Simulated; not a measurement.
## Deforming NbIr

```xyz
2
Lattice="2.8782 0.0000 0.0000 0.0000 2.8782 0.0000 0.0000 0.0000 3.8742" Properties=species:S:1:pos:R:3 pbc="T T T"
Nb    1.4391    1.4391    1.9371
Ir    0.0000    0.0000    0.0000
```

Atom numbers follow the list: Nb1, Ir2.

The cell is the one relaxed in the Materials Project (mp-1359), not relaxed further here; entries there can be hypothetical.

No spin–orbit coupling, which matters for the heavy atoms here.

Computed with DFT, PBEsol, all-electron LAPW, scalar-relativistic.

Sampling and basis: a Γ-centred 14×14×11 k mesh, Fermi–Dirac smearing of 0.05 eV, basis error target 0.25 meV/atom, no spin polarisation.

The unchanged cell is at -8.03 GPa.

In a metal, stresses and small energies carry noise from the k mesh.

x, y and z are the Cartesian axes of the cell as listed; fractional coordinates follow a strain, and an engineering shear is twice the off-diagonal strain component.

Question: With this change (z strained by -1 % at fixed volume), what becomes of the energy and stress?

Answer: Energy change +3 meV/atom; stress change (xx, yy, zz, yz, xz, xy) -0.91, -0.91, 2.51, 0.00, 0.00, 0.00 GPa, compression positive.

Run times: of two timed runs behind this (inputs of 2 atoms), the shorter needed 2.2 min of wall time and the longer 2.6 min, on one thread of Arm Neoverse V1. Launch command: `dft run input.yaml --threads 1 --pin off --max-ram 2048MiB --backend cpu --events-out ev --progress --plain --runs-dir out`. The hosts were shared, and the program was a development build.
